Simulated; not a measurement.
# Cs2PdI2Br4, a database entry at a rescaled volume

```yaml
crystal:
  lattice:
    - [-4.23643, 4.23643, 4.53369]
    - [4.23643, -4.23643, 4.53369]
    - [4.23643, 4.23643, -4.53369]
  atoms:
    - { symbol: Pd, position: [0.00000, 0.00000, 0.00000] }
    - { symbol: I, position: [0.34815, 0.34815, 0.00000] }
    - { symbol: I, position: [0.65185, 0.65185, 0.00000] }
    - { symbol: Cs, position: [0.75000, 0.25000, 0.50000] }
    - { symbol: Cs, position: [0.25000, 0.75000, 0.50000] }
    - { symbol: Br, position: [0.20356, 0.20356, 0.40712] }
    - { symbol: Br, position: [0.20356, 0.79644, 0.00000] }
    - { symbol: Br, position: [0.79644, 0.79644, 0.59288] }
    - { symbol: Br, position: [0.79644, 0.20356, 0.00000] }
```

The numbers come from plane-wave PAW DFT: PBE, no spin polarisation, 420 eV, 6×6×6 Γ-centred k points, fermi-dirac occupations (width 0.1 eV). Nothing was relaxed.

(1) What is the band gap?

(2) What is the character of the valence top and the conduction bottom?

(3) Is it stable against the elements?

(4) Give the Bader charges.

(5) Where is the largest force?

(6) Describe some of the short contacts.

(7) Is the cell too large or too small?

Origin: a database entry at a rescaled volume. Caveats: no spin-orbit coupling, which can shift this gap by tenths of an eV.

## Answers

(1) The gap is 0.89 eV, indirect (the least direct gap found is 1.06 eV).

(2) Within 0.7 eV of the edges, the states project mainly on Br p (42 %), I p (37 %) and Pd d (20 %) below the gap and on I p (59 %), Br p (22 %) and Pd d (13 %) above it.

(3) -0.95 eV an atom against the elements' usual phases (free molecules for gases, crystals otherwise, with no correction for O₂ or N₂), so it is bound against them; other compounds may still compete. Relaxing would lower it.

(4) Bader charges in e: Cs +0.84, Pd +0.38, I -0.09, Br -0.47. In the mean Cs gives up most and Br takes most.

(5) The largest is on I3 (and as large on other atoms): 0.69 eV/Å, components (0.00, 0.00, 0.69). It makes 180° with the line to a nearest neighbour, I2 at 2.75 Å, pointing away from it.

(6) Pd–Br at 2.44 Å: least valence density 0.55 e/Å³ and ELF 0.30 there. I–I at 2.75 Å: least valence density 0.46 e/Å³ and ELF 0.60 there. I–Pd at 3.16 Å: least valence density 0.17 e/Å³ and ELF 0.18 there. These are pseudo-fields; inside the PAW spheres they differ from the all-electron ones.

(7) The pressure is 1.6 GPa (compression positive), so with the atoms held at these fractions the cell would first expand.

Timing: the run behind this (9 atoms in its input) took 3 min (wall time) on one thread (processor not recorded). The program was a development build.
